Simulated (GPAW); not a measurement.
# MnIr (P4/mmm) in GPAW: single point with LDA

Aim: the single point of MnIr with LDA.

All numbers are computed with GPAW 26.7.0; they aren't measurements. Logs are shortened: lines on timing, memory, paths and dates and some standing lists are left out, and cuts for length are marked. The log counts tension as positive stress, the text compression.

### Step 1. Starting point

It takes space group P4/mmm (No. 123, tetragonal). Conventional cell: a = 2.726 Å, b = 2.726 Å, c = 3.643 Å, α = 90.00°, β = 90.00°, γ = 90.00°. Around Ir (site symmetry 4/mmm) lie 8 Mn at 2.65 Å and 4 Ir at 2.73 Å. Around Mn (site symmetry 4/mmm) lie 8 Ir at 2.65 Å and 4 Mn at 2.73 Å.

### Step 2. Single point, LDA, collinear spin, ferromagnetic start

Contents of run.py:

```python
from ase import Atoms
from ase.dft.bandgap import bandgap
from ase.io import write
from ase.units import GPa
from gpaw import GPAW, PW

atoms = Atoms(['Ir', 'Mn'],
              cell=[[2.7258966415, 0.0, 0.0],
                    [0.0, 2.7258966415, 0.0],
                    [0.0, 0.0, 3.643]],
              scaled_positions=[[0.0, 0.0, 0.0],
                                [0.5, 0.5, 0.5]],
              pbc=True)
atoms.set_initial_magnetic_moments([1.6, 5.0])

calc = GPAW(mode=PW(500),
            xc='LDA',
            kpts={'size': (8, 8, 6), 'gamma': True},
            occupations={'name': 'fermi-dirac', 'width': 0.05},
            nbands=28,
            maxiter=120,
            txt='gpaw.txt')
atoms.calc = calc
energy = atoms.get_potential_energy()
forces = atoms.get_forces()
stress = atoms.get_stress()
calc.write('gs.gpw')
write('result.traj', atoms)
print(f'Energy: {energy:.6f} eV')
print('Forces (eV/A):')
print(forces.round(4))
print('Stress (GPa):', (stress / GPa).round(3))
print('Moments:', calc.get_magnetic_moments().round(3))
print('Fermi level:', round(calc.get_fermi_level(), 4), 'eV')
print(f'Gap: {bandgap(calc)[0]:.4f} eV, direct: {bandgap(calc, direct=True)[0]:.4f} eV')
```

Potentials or basis: the program's PAW data sets (release 1.2.1) made for this functional, pw.

Command:

```sh
$ OMP_NUM_THREADS=1 python run.py
```

gpaw.txt:

```text
__  _  _
 | _ |_)|_||  |
 |__||  | ||/\| - 26.7.0

Input parameters:
  mode=PW(ecut=500.0),
  kpts=MonkhorstPack(size=(8, 8, 6), gamma=True),
  maxiter=120,
  nbands=28,
  occupations=Occupations(name='fermi-dirac', width=0.05),
  xc=XC(name='LDA')

Diagonalizing LCAO Hamiltonian
Converting LCAO to pw mode
   .------.
  /|      |
 * |      |
 | | Mn   |
 | .------.
 |/      /
 Ir-----*

Atoms  # Å, Bohr magnetons
|   | symbol |        x |        y |        z |    initial magnetic moments |
|---|--------|----------|----------|----------|-----------------------------|
| 0 |     Ir | 0.000000 | 0.000000 | 0.000000 | ( 0.0000,  0.0000,  1.6000) |
| 1 |     Mn | 1.362948 | 1.362948 | 1.821500 | ( 0.0000,  0.0000,  5.0000) |

Unit cell  # Å
| periodic |        x |        y |        z |  lengths |    angles |
|----------|----------|----------|----------|----------|-----------|
|      yes | 2.725897 | 0.000000 | 0.000000 | 2.725897 | 90.000000 |
|      yes | 0.000000 | 2.725897 | 0.000000 | 2.725897 | 90.000000 |
|      yes | 0.000000 | 0.000000 | 3.643000 | 3.643000 | 90.000000 |

Number of symmetries: 16
Symmetry operations  # r_c * U_cc + t_c -> r_c
|    | kind |            matrix            |
|----|------|------------------------------|
|  0 |  E   |  1, 0, 0,  0, 1, 0,  0, 0, 1 |
|  1 |  σ   |  1, 0, 0,  0, 1, 0,  0, 0,-1 |
|  2 |  σ   |  1, 0, 0,  0,-1, 0,  0, 0, 1 |
|  3 |  C2  |  1, 0, 0,  0,-1, 0,  0, 0,-1 |
|  4 |  σ   |  0, 1, 0,  1, 0, 0,  0, 0, 1 |
|  5 |  C2  |  0, 1, 0,  1, 0, 0,  0, 0,-1 |
|  6 |  C4  |  0, 1, 0, -1, 0, 0,  0, 0, 1 |
|  7 |  S4  |  0, 1, 0, -1, 0, 0,  0, 0,-1 |
|  8 |  C4  |  0,-1, 0,  1, 0, 0,  0, 0, 1 |
|  9 |  S4  |  0,-1, 0,  1, 0, 0,  0, 0,-1 |
| 10 |  σ   |  0,-1, 0, -1, 0, 0,  0, 0, 1 |
| 11 |  C2  |  0,-1, 0, -1, 0, 0,  0, 0,-1 |
| 12 |  σ   | -1, 0, 0,  0, 1, 0,  0, 0, 1 |
| 13 |  C2  | -1, 0, 0,  0, 1, 0,  0, 0,-1 |
| 14 |  C2  | -1, 0, 0,  0,-1, 0,  0, 0, 1 |
| 15 |  i   | -1, 0, 0,  0,-1, 0,  0, 0,-1 |

BZ-sampling:
  Number of BZ points: 384
  Number of IBZ points: 60

  Monkhorst-Pack size: [8, 8, 6]
  Monkhorst-Pack shift: [0.0625, 0.0625, 0.08333333333333333]

K-points  # in reciprocal-cell coordinates
|     |                                coordinates |     weight |
|-----|--------------------------------------------|------------|
|   0 | (  0.00000000,   0.00000000,   0.00000000) | 0.00260417 |
|   1 | (  0.00000000,   0.00000000,   0.16666667) | 0.00520833 |
|   2 | (  0.00000000,   0.00000000,   0.33333333) | 0.00520833 |
|   3 | (  0.00000000,   0.00000000,   0.50000000) | 0.00260417 |
|   4 | (  0.12500000,   0.00000000,   0.00000000) | 0.01041667 |
|   5 | (  0.12500000,   0.00000000,   0.16666667) | 0.02083333 |
|   6 | (  0.12500000,   0.00000000,   0.33333333) | 0.02083333 |
|   7 | (  0.12500000,   0.00000000,   0.50000000) | 0.01041667 |
|   8 | (  0.12500000,   0.12500000,   0.00000000) | 0.01041667 |
|   9 | (  0.12500000,   0.12500000,   0.16666667) | 0.02083333 |
| ... |                                            |            |
|  59 | (  0.50000000,   0.50000000,   0.50000000) | 0.00260417 |

Plane wave coefficients: 699
Cutoff: 500.0 eV

Spin-components: 2 (collinear spins)
Bands:           28
Projectors:      12
Spin-degeneracy: 1
Datatype:        complex128

Parallelization:
  kpt:    1
  domain: 1
  band:   1

Density:
  Valence electrons: 30.0
  Components: 2
  Grid points: [15 15 20]
  Charge: 0.0  # |e|

Potential:
  Grid points: [15 15 20]

species:
  Ir:
    name:    Iridium
    Z:       77.0
    valence: 15
    core:    62
    charge:  0.0  # [|e|]
    compensation charges:
      type: gauss
      rc: 0.40  # [Å]
      lmax: 2
    cutoffs:
      filter: 2.40  # [Å]
      core: 2.36  # [Å]
    projectors
    | kind |    occ | energy [eV] | rcut [Å] |
    |------|--------|-------------|----------|
    |   6s |  2.000 |      -6.559 |    1.296 |
    |   5p |  6.000 |     -54.966 |    1.328 |
    |   6p |  0.000 |      -1.355 |    1.328 |
    |   5d |  7.000 |      -7.377 |    1.286 |
    |    s |        |      20.652 |    1.296 |
    |    d |        |      19.835 |    1.286 |

    Using partial waves for Ir as LCAO basis

  Mn:
    name:    Manganese
    Z:       25.0
    valence: 15
    core:    10
    charge:  0.0  # [|e|]
    compensation charges:
      type: gauss
      rc: 0.38  # [Å]
      lmax: 2
    cutoffs:
      filter: 2.14  # [Å]
      core: 0.86  # [Å]
    projectors
    | kind |    occ | energy [eV] | rcut [Å] |
    |------|--------|-------------|----------|
    |   3s |  2.000 |     -85.387 |    1.275 |
    |   4s |  2.000 |      -5.282 |    1.275 |
    |   3p |  6.000 |     -54.493 |    1.281 |
    |   4p |  0.000 |      -1.471 |    1.281 |
    |   3d |  5.000 |      -7.009 |    1.138 |
    |    d |        |      20.203 |    1.138 |

    Using partial waves for Mn as LCAO basis

Reference energy: -515667.709936  # eV

eigensolver:
  PPCG
  Converge bands: occupied
  niter=2

density mixing:
  MSR1-Mixer
  Pratt-step length: 0.05
  Maximum mixing coefficient: 0.75
  Old densities: 10
  SVD Regularization: 0.005
  Good broyden scale: 1.0
  Trust region scale: 1.0
  Backstep threshold: 4.0
  History deletion threshold: 6.0
  Fourier metric: weight=20.0, sigma=0.015

occupation numbers:
  Fermi-Dirac:
    width: 0.0500  # eV

poisson solver:
  ecut: 4000.0  # eV

xc functional:
  name: None

convergence criteria:
- Maximum [total energy] change in last 3 cyles: 0.0005 eV / valence electron
- Maximum integral of absolute [dens]ity change: 0.0001 electrons / valence electron
- Maximum integral of absolute [eigenst]ate change: 4e-08 eV^2 / valence electron
maximum number of iterations: 120

SCF iterations
|iter     | |      energy | eigst |  dens |  magmom |
|---------|-|-------------|-------|-------|---------|
|iter:   1| |  -20.776980 | +0.10 |       |  +6.6070|
|iter:   2| |  -20.786946 | -2.71 | -0.89 |  +6.4599|
|iter:   3| |  -22.039409 | -2.31 | -0.93 |  +4.8799|
|iter:   4| |  -22.329071 | -2.03 | -0.86 |  +3.9486|
|iter:   5| |  -21.646711 | -2.54 | -1.03 |  +2.4764|
|iter:   6| |  -21.674126 | -3.52 | -1.76 |  +1.8053|
|iter:   7| |  -21.713104 | -3.85 | -1.85 |  +1.4941|
|iter:   8| |  -21.727680 | -3.74 | -1.96 |  +1.0043|
|iter:   9| |  -21.728349 | -3.89 | -1.91 |  +1.5763|
|iter:  10| |  -21.732963c| -4.20 | -2.20 |  +1.3226|
|iter:  11| |  -21.733479c| -5.39 | -2.85 |  +1.3872|
|iter:  12| |  -21.733452c| -6.50 | -3.20 |  +1.3709|
|iter:  13| |  -21.733427c| -7.43c| -3.72 |  +1.3631|
|iter:  14| |  -21.733441c| -8.02c| -4.16c|  +1.3658|

Converged in 14 steps
Energy contributions relative to reference atoms: (reference = -515667.709936)

Energy contributions:
  Kinetic:          -9.971872
  Coulomb:           7.386579
  Zero:             -0.042464
  External:          0.000000
  Xc:              -19.097001
  Entropy:          -0.017365
  Spinorbit:         0.000000
  ----------------------------
  Free energy:     -21.742123
  Extrapolated:    -21.733441

dipole moment: (-9.959065, -9.959065, -13.309703)  # |e|*Ang

Total magnetic moment: (0.000000, 0.000000, 1.365815)

Local magnetic moments
|        x |        y |         z |
|----------|----------|-----------|
| 0.000000 | 0.000000 | -0.120470 |  # Ir   0
| 0.000000 | 0.000000 |  1.433163 |  # Mn   1

Fermi level: 11.322
Eigenvalues  # (at kpt = [0.000, 0.000, 0.000])
| band index |      eig [eV] | occ [0-1] |      eig [eV] | occ [0-1] |
|------------|---------------|-----------|---------------|-----------|
|          0 |       -68.023 |     1.000 |       -66.471 |     1.000 |
|        ... |               |           |               |           |
|          7 |         1.892 |     1.000 |         2.016 |     1.000 |
|          8 |         5.297 |     1.000 |         5.565 |     1.000 |
|          9 |         5.505 |     1.000 |         5.568 |     1.000 |
|         10 |         8.753 |     1.000 |         9.146 |     1.000 |
|         11 |         8.753 |     1.000 |         9.146 |     1.000 |
|         12 |         9.540 |     1.000 |        10.396 |     1.000 |
|         13 |        10.421 |     1.000 |        11.029 |     0.997 |
|         14 |        10.923 |     1.000 |        12.107 |     0.000 |
|         15 |        12.190 |     0.000 |        13.053 |     0.000 |
|         16 |        12.567 |     0.000 |        13.349 |     0.000 |
|         17 |        12.567 |     0.000 |        13.349 |     0.000 |
|         18 |        14.389 |     0.000 |        14.574 |     0.000 |
|         19 |        23.220 |     0.000 |        23.420 |     0.000 |
|         20 |        23.224 |     0.000 |        23.420 |     0.000 |
|         21 |        23.224 |     0.000 |        23.634 |     0.000 |
|        ... |               |           |               |           |
|         27 |        34.589 |     0.000 |        34.757 |     0.000 |

No gap
No difference between direct/indirect transitions

Forces  # eV/Ang
|        x |        y |       z |
|----------|----------|---------|
|  0.00000 |  0.00000 | 0.00000 |  # Ir   0
| -0.00000 | -0.00000 | 0.00000 |  # Mn   1

Stress tensor  # eV/Ang^3
|        x |        y |        z |
|----------|----------|----------|
| 0.195134 | 0.000000 | 0.000000 |
| 0.000000 | 0.195134 | 0.000000 |
| 0.000000 | 0.000000 | 0.145031 |

# Writing to gs.gpw (mode='')
```

Wall time 59 s (1 thread of Arm Neoverse V1, shared host); peak memory 0.2 GiB.

Results:

| Quantity | Value |
| --- | --- |
| Free energy | -21.7421 eV |
| Pressure | -28.6 GPa |
| Band gap on the k mesh | none (metal or under the smearing width) |
| Net moment | 1.37 μB per cell |
| Site moments | Ir -0.12; Mn +1.43 μB |

Stress tensor (GPa, compression positive):
```
-31.26   0.00   0.00
  0.00 -31.26   0.00
  0.00   0.00 -23.24
```

Levels at points of the mesh, in eV from the Fermi level:
Spin up:
| k point | band 12 | band 13 | band 14 | band 15 | band 16 | band 17 | band 18 | band 19 |
| --- | --- | --- | --- | --- | --- | --- | --- | --- |
| (0.00, 0.00, 0.00) | -2.57 | -1.78 | -0.90 | -0.40 | 0.87 | 1.25 | 1.25 | 3.07 |
| (0.00, 0.00, 0.50) | -1.85 | -1.33 | -1.33 | -1.29 | -0.97 | -0.97 | -0.36 | 0.24 |
| (0.50, 0.00, 0.00) | -2.42 | -2.39 | -1.92 | -1.26 | -0.72 | -0.67 | 1.63 | 3.24 |
| (0.50, 0.00, 0.50) | -2.64 | -1.82 | -0.23 | -0.17 | 0.36 | 0.83 | 1.01 | 1.06 |
| (0.50, 0.50, 0.00) | 0.31 | 0.53 | 0.96 | 1.31 | 1.31 | 1.85 | 1.89 | 1.89 |
| (0.50, 0.50, 0.50) | -2.56 | -2.56 | -0.86 | -0.77 | 0.53 | 1.86 | 7.88 | 7.88 |
Spin down:
| k point | band 10 | band 11 | band 12 | band 13 | band 14 | band 15 | band 16 | band 17 | band 18 | band 19 |
| --- | --- | --- | --- | --- | --- | --- | --- | --- | --- | --- |
| (0.00, 0.00, 0.00) | -5.75 | -2.18 | -2.18 | -0.93 | -0.29 | 0.79 | 1.73 | 2.03 | 2.03 | 3.25 |
| (0.00, 0.00, 0.50) | -4.89 | -1.84 | -1.79 | -1.39 | -1.39 | 0.09 | 0.16 | 0.21 | 0.21 | 1.19 |
| (0.50, 0.00, 0.00) | -3.98 | -3.40 | -1.98 | -1.42 | -1.23 | -0.75 | 0.16 | 0.51 | 2.79 | 3.24 |
| (0.50, 0.00, 0.50) | -2.75 | -2.39 | -2.17 | -0.57 | -0.05 | -0.03 | 1.42 | 1.63 | 1.75 | 1.93 |
| (0.50, 0.50, 0.00) | -4.97 | -4.94 | 1.68 | 1.72 | 1.79 | 1.80 | 2.05 | 2.05 | 2.18 | 2.18 |
| (0.50, 0.50, 0.50) | -4.38 | -2.32 | -1.66 | -1.66 | -0.78 | 0.68 | 1.72 | 1.80 | 8.25 | 8.25 |

Caveat: the cutoff is short for stress and forces, so pressures can be off by a GPa or more; the pressure on the cell as given is tens of GPa; the moment fell far below its start of 5 μB, so a state of higher moment may lie lower in energy.
